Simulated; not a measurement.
CsCaF3 (Pm-3m) from a database of computed structures, relaxed with r2SCAN in a plane-wave code. The symmetry is Pm-3m (No. 221, cubic); a = 4.516 Å in the conventional setting, 18.42 Å³ an atom. Cs is surrounded by 12 F at 3.19 Å; Ca is surrounded by 6 F at 2.26 Å; F is surrounded by 2 Ca at 2.26 Å and 4 Cs at 3.19 Å.

The axes x, y and z are those of this cell:
```
CELL_PARAMETERS angstrom
4.51609 0.00000 0.00000
0.00000 4.51609 0.00000
0.00000 0.00000 4.51609
ATOMIC_POSITIONS crystal
Cs 0.00000 0.00000 0.00000
Ca 0.50000 0.50000 0.50000
F 0.00000 0.50000 0.50000
F 0.50000 0.00000 0.50000
F 0.50000 0.50000 0.00000
```

Unstrained: With PBE the valence top lies at k = (0.458, -1/2, -1/2) and the conduction bottom at Γ, 7.198 eV higher; the smallest vertical gap, at Γ, is 7.225 eV. With r2SCAN the valence top lies at R and the conduction bottom at Γ, 8.051 eV higher; the smallest vertical gap, at Γ, is 8.070 eV. Least and direct gap differ so little that the kind isn't settled. With HSE06 the gap is 9.243 eV and direct, at Γ. Meshes: PBE 6×6×6, r2SCAN 6×6×6, HSE06 4×4×4. Strains are changes of length per length. After each strain the atoms were relaxed again with r2SCAN within the symmetry that the strain leaves, so tilts or polar shifts that break it weren't tested; points keep the names that they have in the unstrained zone. Calculated for a static, non-magnetic cell.

Q: One strain changed the r2SCAN stress by xx -2.92, yy -2.92, zz -2.92 GPa (compression positive) and the gap by -0.391 eV (PBE), -0.418 eV (r2SCAN), -0.406 eV (HSE06). Which kind of strain was it, and roughly how large?

A: Isotropic +2.07 % on every length. The pattern of the stress gives the kind; the size needs the stiffness, so it is an estimate.

Q: Estimate what isotropic +1.62 % on every length does to the gap.

A: PBE: the gap goes from 7.198 to 6.888 eV (-0.310 eV); the edges go from (0.458, -1/2, -1/2) → Γ to (0.479, -1/2, -1/2) → Γ. r2SCAN: the gap goes from 8.051 to 7.720 eV (-0.331 eV). HSE06: the gap goes from 9.243 to 8.925 eV (-0.318 eV); it turns from direct (Γ) to indirect (R → Γ); least and direct gap lie within 0.04 eV, so its kind isn't settled. The r2SCAN energy rises by 6.8 meV an atom.

Q: Estimate what uniaxial -5.77 % along x, other directions held does to the gap.

A: PBE: the gap goes from 7.198 to 7.503 eV (+0.305 eV); it turns from indirect ((0.458, -1/2, -1/2) → Γ) to direct (Γ); least and direct gap lie within 0.04 eV, so its kind isn't settled. r2SCAN: the gap goes from 8.051 to 8.372 eV (+0.321 eV); it turns from indirect (R → Γ) to direct (Γ); least and direct gap lie within 0.04 eV, so its kind isn't settled. HSE06: the gap goes from 9.243 to 9.537 eV (+0.294 eV). The r2SCAN energy rises by 26.7 meV an atom.

The runs are scalar-relativistic, without spin-orbit coupling.

Coordinates of k points refer to the reciprocal vectors of the primitive cell of the runs.

The meshes of the hybrids are coarse, so their gaps aren't converged to the digits shown.

Wall-clock times with 5 atoms in the input: PBE single point (4 runs), 1.2 to 2 s each; r2SCAN single point (4 runs), 3.1 to 4.8 s each; HSE06 single point (4 runs), 30 to 35 s each. They ran on 4 threads of Arm Neoverse V1. Launch command: `dft run input.yaml --threads 4 --pin off --max-ram 4608MiB --backend cpu --events-out ev --progress --plain --runs-dir out`. Each time covers all that its run computed. The hosts were shared, and the program was a development build.
